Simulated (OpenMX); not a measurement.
## ScF3 under changes of volume

One of the cells (16.473 Å³/atom); the others are scaled copies at fixed shape and fractional positions:

```
Sc F
1.0
     4.03902    0.00000    0.00000
     0.00000    4.03902    0.00000
     0.00000    0.00000    4.03902
Sc F
1 3
Cartesian
  0.0000 0.0000 0.0000
  0.0000 0.0000 2.0195
  0.0000 2.0195 0.0000
  2.0195 0.0000 0.0000
```

| Property | Result |
| --- | --- |
| Program | OpenMX 3.8.5 |
| Functional | PBE |
| Potentials or basis | OpenMX 2013 PBE set, Sc7.0-s3p2d2, F6.0-s2p2d1, fixed grid of 48 × 48 × 48 points |
| k mesh | 7 × 7 × 7 |
| Occupations | fermi-dirac, width 0.05 eV |
| Spin | no spin polarisation |

| volume (Å³/atom) | energy over the lowest point (meV/atom) | gap on the mesh (eV) |
| --- | --- | --- |
| 15.181 | 66.58 | 6.48 |
| 15.504 | 43.54 | 6.36 |
| 15.827 | ? | ? |
| 16.473 | 5.02 | 6.04 |
| 16.796 | 0.71 | 5.94 |
| 17.119 | 0.00 | 5.83 |

Q: What does the run at 15.827 Å³/atom give?

A: Energy over the lowest point 26.02 meV/atom; gap on the mesh 6.25 eV.

Worked out: A Birch-Murnaghan fit of order 3 (a polynomial in V^(-2/3)) to the other rows has its minimum at 17.03 Å³/atom with B0 = V·E''(V) = 87 GPa and B' = 4.5. It gives 25.96 meV/atom at 15.827 Å³/atom, against the run's 26.02. A straight line through the other rows of the gap, of slope -5.36 eV per unit of ln V, gives 6.25 eV, against the run's 6.25.

Energies are extrapolated to zero smearing.

Caveats: an odd mesh through Γ misses points on the zone boundary, where band edges often lie; the basis of atomic orbitals isn't converged, which shifts pressures, moduli and gaps.

Cost: 6 timed runs behind this (PBE single point; inputs of 4 atoms) needed 63 to 71 s of wall time each (median 67 s), on one thread of Arm Neoverse V2. Launch command: `openmx ScF3.dat -nt 1 > ScF3.std`. The hosts were shared with other jobs.
